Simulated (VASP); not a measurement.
Crystal: PRu.

```
P Ru
1.0
     5.53339    0.00000    0.00000
     0.00000    3.18493    0.00000
     0.00000    0.00000    6.13126
P Ru
4 4
Direct
  0.68971 0.25000 0.06586
  0.31029 0.75000 0.93414
  0.18971 0.25000 0.43414
  0.81029 0.75000 0.56586
  0.48606 0.25000 0.70712
  0.51394 0.75000 0.29288
  0.98606 0.25000 0.79288
  0.01394 0.75000 0.20712
```

The cell is a database's computed one.

| Item | Value |
| --- | --- |
| Program | VASP 6.6.1 |
| Task | relaxation of cell and atoms |
| Functional | PBE |
| Potentials or basis | VASP PAW PBE potentials, release 64 (P, Ru_pv) |
| Cutoff | 600 eV |
| k mesh | 8 × 12 × 6 |
| Occupations | methfessel-paxton, width 0.1 eV |
| Spin | no spin polarisation |

At the start: pressure 2.7 GPa; volume 13.51 Å³/atom.

Task: How do energy, volume and symmetry change on relaxing?

Result: Over 16 steps the energy falls by 3.6 meV/atom and the volume is 13.57 Å³/atom (+0.5 %); space group Pnma (No. 62, to 0.05 Å).

The path:
```csv
step,energy change (eV),largest force (eV/Å),pressure (GPa),volume (Å³)
1,0.0000,0.1870,2.68,108.05
2,0.0253,0.1081,-5.48,111.62
3,-0.0153,0.0796,-0.59,109.39
4,-0.0224,0.0715,-0.36,109.10
5,-0.0262,0.0830,-0.01,108.69
6,-0.0277,0.0453,0.11,108.59
7,-0.0277,0.0496,0.13,108.56
8,-0.0281,0.0193,-0.25,108.75
9,-0.0281,0.0215,-0.23,108.73
10,-0.0283,0.0271,0.05,108.62
11,-0.0283,0.0246,0.02,108.63
12,-0.0284,0.0206,0.02,108.63
13,-0.0286,0.0109,0.01,108.61
14,-0.0284,0.0160,-0.03,108.58
15,-0.0286,0.0075,-0.03,108.60
16,-0.0286,0.0066,0.06,108.55
```

Final structure:
```
P Ru
1.0
     5.55139    0.00000    0.00000
     0.00000    3.15043    0.00000
     0.00000    0.00000    6.20647
P Ru
4 4
Direct
  0.69068 0.25000 0.06388
  0.30932 0.75000 0.93612
  0.19068 0.25000 0.43612
  0.80932 0.75000 0.56388
  0.49082 0.25000 0.70634
  0.50918 0.75000 0.29366
  0.99082 0.25000 0.79366
  0.00918 0.75000 0.20634
```

The PBE cell relaxation behind this (8 atoms in its input) took 28 min of wall time on 4 MPI ranks of Intel Xeon Platinum 8375C (Ice Lake). The command was `mpirun -np 4 vasp_std > vasp.out`. The host was shared with other jobs.
